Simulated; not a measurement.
Point defect: Pb on a Cd site in CdTe

These are results of an electronic-structure code, DFT PBE, scalar-relativistic, plane waves, PAW, not measurements. (420 eV cutoff, 2×2×2 k-mesh, shifted by half a step, Gaussian smearing of 0.01 eV, collinear spin in charge +1 alone)

Host crystal, relaxed:

```
CELL_PARAMETERS angstrom
0.00000 3.30963 3.30963
3.30963 0.00000 3.30963
3.30963 3.30963 0.00000
ATOMIC_POSITIONS crystal
Cd 0.00000 0.00000 0.00000
Te 0.25000 0.25000 0.25000
```

Supercell of 32 atoms, rows in host cell vectors: 3 -1 -1; -1 3 -1; -1 -1 3. Atoms relax at the host's cell, keeping the symmetry that the supercell leaves at the site. The cell is small, so energies carry finite-size errors of tenths of an eV. The host's Kohn–Sham gap is 0.58 eV. Atoms are taken from and returned to the elements' standard states. Charged cells are corrected for image charges with the computed static dielectric tensor (mean 12.6) and aligned with the host's potential at far atoms (alignment terms reach 0.07 eV; the program doubts the alignment in some charges, where it is up to 0.07 eV). No band-filling term is added, and the Fermi level counts from the host's valence band top.

Spin-orbit coupling is left out, which matters for the bands and energies of heavy elements.

Defect: Pb on a Cd site at (0.000, 0.000, 0.000) of the host cell.

(1) What is the formation energy of the neutral defect?

(2) Does the neutral defect carry a moment, and how do its surroundings relax?

(3) Charges +2, +1, 0 were computed. Which is stable where in the gap?

## Answers

(1) 0.80 eV.

(2) The neutral run had no spin polarisation, so a moment wasn't tested. The nearest neighbours before are 4 Te at 2.87 Å; after relaxation the atoms near the site are 4 Te at 3.11 Å; the largest move is 0.24 Å.

(3) Among the charges computed the stable one is +1 at the valence band top, changing to 0 at 0.16 eV. In charge +2 the extra carrier would gain by moving to a band edge of the host, so it isn't bound in the gap. In charge +1 the cell has partly filled bands: a level of the defect may be part filled, the carrier may sit in the host's bands, or levels may cross between the k points, so transitions that involve it are doubtful. Levels between neighbouring charges: (+2/+1) -0.29 eV, (+1/0) 0.16 eV.

Run times: 7 of the runs behind this took 3.5 s to 10 min of wall time each (median 12 s), on 1 to 4 threads of Intel Xeon 6975P-C (Granite Rapids) or Intel Xeon at 2.5 GHz (Skylake/Cascade Lake), where recorded. Of these: PBE single point, 12 s on 4 threads; PBE relaxation (3 runs), 4.1 to 10 min each on 4 threads. Launch command of the longest: `dft run input.yaml --threads 4 --pin off --max-ram 10240MiB --backend cpu --events-out ev --progress --plain --runs-dir out`. This isn't a like-for-like benchmark. Some machines were shared, and the program was a development build.
